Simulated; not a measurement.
# Polymorphs and borrowed structures of MgZrF6

MgZrF6 was placed in 5 structures, taken from a database of computed structures, borrowed from other compounds or built from prototypes, and relaxed with PBEsol and then r2SCAN+rVV10, symmetry kept. Energies are static, from a final single point; gaps are the least over its mesh and special points. Computed values for non-magnetic cells; some structures come from databases, others from prototypes and may be hypothetical.

```json
{"start": "MoWO6 type (No. 8)", "ends in": "Amm2", "volume (Å³/atom)": "14.68", "energy, r2SCAN+rVV10 (meV/atom)": "268", "gap, r2SCAN+rVV10 (eV)": "1.90", "shaken (PBEsol)": "falls 139 meV"}
{"start": "database cell Fm-3m (8 atoms)", "ends in": "Fm-3m", "volume (Å³/atom)": "15.75", "energy, r2SCAN+rVV10 (meV/atom)": "0", "gap, r2SCAN+rVV10 (eV)": "7.61", "shaken (PBEsol)": "returns (8 atoms)"}
{"start": "AlSiNi6 type (No. 123)", "ends in": "P4/mmm", "volume (Å³/atom)": "9.66", "energy, r2SCAN+rVV10 (meV/atom)": "689", "gap, r2SCAN+rVV10 (eV)": "3.44", "shaken (PBEsol)": "falls 609 meV"}
{"start": "ZrCrF6 type (No. 139)", "ends in": "Fm-3m", "volume (Å³/atom)": "15.75", "energy, r2SCAN+rVV10 (meV/atom)": "0", "gap, r2SCAN+rVV10 (eV)": "7.61", "shaken (PBEsol)": "returns (8 atoms)"}
{"start": "LaAlH6 type (No. 166)", "ends in": "Fm-3m", "volume (Å³/atom)": "15.75", "energy, r2SCAN+rVV10 (meV/atom)": "0", "gap, r2SCAN+rVV10 (eV)": "7.61", "shaken (PBEsol)": "returns (8 atoms)"}
```
Energies count from the lowest cell; the last column tells what a randomly displaced small cell does when relaxed without symmetry, which tests only the distortions that fit it.

Of the symmetric cells the lowest is the one started from database cell Fm-3m (8 atoms), which ends in Fm-3m (No. 225), 268 meV an atom below the next (MoWO6 type (No. 8)). Other structures, not tried here, could lie lower.

The start from ZrCrF6 type (No. 139), LaAlH6 type (No. 166) relaxes into the same structure as database cell Fm-3m (8 atoms). The falls are PBEsol's, in meV an atom on the shaken cell's own mesh; a cell that falls isn't a minimum, and its place in the table may change once it distorts.

The cells in order of energy (the first three):
- database cell Fm-3m (8 atoms): Fm-3m, 15.75 Å³ an atom. Around Mg lie 6 F at 1.97 Å; around Zr lie 6 F at 2.01 Å; around F lie 1 Mg at 1.97 Å and 1 Zr at 2.01 Å.
- MoWO6 type (No. 8): Amm2, 14.68 Å³ an atom. Mg has 6 F at 1.99–2.08 Å; Zr has 6 F at 1.91–2.07 Å; F has 2 Zr at 2.06–2.07 Å; F has 2 Mg at 1.99–2.00 Å; F has 1 Zr at 1.91 Å and 1 Mg at 2.08 Å.
- AlSiNi6 type (No. 123): P4/mmm, 9.66 Å³ an atom. Around Mg lie 12 F at 2.36–2.58 Å; around Zr lie 12 F at 2.25–2.36 Å; around F lie 4 Mg at 2.36 Å; around F lie 8 F at 2.25 Å and 4 Zr at 2.36 Å; around F lie 2 Zr at 2.25 Å and 6 F at 2.25–2.36 Å and 2 Mg at 2.58 Å.

The lowest symmetric cell:
```
Mg Zr F
1.0
     0.00000    3.97939    3.97939
     3.97939    0.00000    3.97939
     3.97939    3.97939    0.00000
Mg Zr F
1 1 6
Direct
  0.50000 0.50000 0.50000
  0.00000 0.00000 0.00000
  0.74751 0.25249 0.25249
  0.25249 0.74751 0.74751
  0.25249 0.74751 0.25249
  0.74751 0.25249 0.74751
  0.25249 0.25249 0.74751
  0.74751 0.74751 0.25249
```

Wall time of the runs with 8 atoms in the input: r2SCAN+rVV10 single point (5 runs), 10 to 40 s each; r2SCAN+rVV10 relaxation (5 runs), 29 s to 3.1 min each; PBEsol relaxation (10 runs), 8.3 s to 5.7 min each. They ran on 4 threads of Intel Xeon at 2.5 GHz (Skylake/Cascade Lake) or Intel Xeon at 2.7 GHz. Launch command: `dft run input.yaml --threads 4 --pin off --max-ram 4608MiB --backend cpu --events-out ev --progress --plain --runs-dir out`. This isn't a like-for-like benchmark. The hosts were shared, so the times are rough. The program was a development build.
